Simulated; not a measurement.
Runs of the program on EuZn2As2. Symmetry: P-3m1, No. 164, trigonal system. The conventional cell has a = 4.207 Å, b = 4.207 Å, c = 7.088 Å, α = 90.00°, β = 90.00°, γ = 120.00°. Eu (site symmetry -3m) is surrounded by 6 As at 3.08 Å. Around As (site symmetry 3m) lie 4 Zn at 2.53 to 2.59 Å. Zn (site symmetry 3m) has 4 As at 2.53 to 2.59 Å as nearest neighbours. The cell is a database's computed one.

```tsv
task	level	cell	smearing	gap on the mesh (eV)	pressure (GPa)	moment (μB)	relaxed volume (Å³/atom)	largest force (eV/Å)
relaxation of cell and atoms	PBE+D3(BJ)	relaxed	fermi-dirac 0.05 eV	none	0.0	6.96	20.97	0.01
relaxation of cell and atoms	BLYP	relaxed	fermi-dirac 0.05 eV	-	0.0	6.95	(a)	-
single point	PBE	as given	gaussian 0.012 eV	none	1.2	6.96	-	0.19
single point	PBE	as given	gaussian 0.013 eV	none	1.2	6.96	-	0.19
single point	PBE	as given	gaussian 0.014 eV	none	1.2	6.96	-	0.19
```

Alike in all rows: potentials or basis built-in PAW; spin collinear, ferromagnetic start; k mesh 7 × 7 × 4; cutoff (eV) 420.

Q: Estimate the missing entries.

A: (a) 23.70.

Caveats: spin-orbit coupling is left out, which moves the levels of the heavy elements; a cell with one magnetic atom can't hold antiferromagnetic order, which such compounds often take; without U or exact exchange the f levels are misplaced, which can close gaps and shift moments and volumes; the plane-wave basis is chosen anew once the cell has moved, so the energies of steps on either side of that aren't comparable (some runs); pairwise dispersion overbinds metals, which lowers pressure and volume (some runs); the PAW data sets come from PBE, with cores solved anew for the run's functional, which leaves a small shift of forces and pressure (some runs).

A k mesh can miss the band edges, and the runs leave out spin-orbit coupling on As, Eu.

A gap of «none» marks a metal or a gap under the smearing width.

Wall-clock times with 5 atoms in the input: PBE single point (3 runs), 10 to 11 s each; PBE+D3(BJ) cell relaxation, 38 s; BLYP cell relaxation, 43 s. They ran on 2 threads of Intel Xeon Platinum 8488C (Sapphire Rapids). Launch command: `dft run input.yaml --threads 2 --pin off --max-ram 5632MiB --backend cpu --events-out ev --progress --plain --runs-dir out`. Each time covers all that its run computed. The hosts were shared, and the program was a development build.
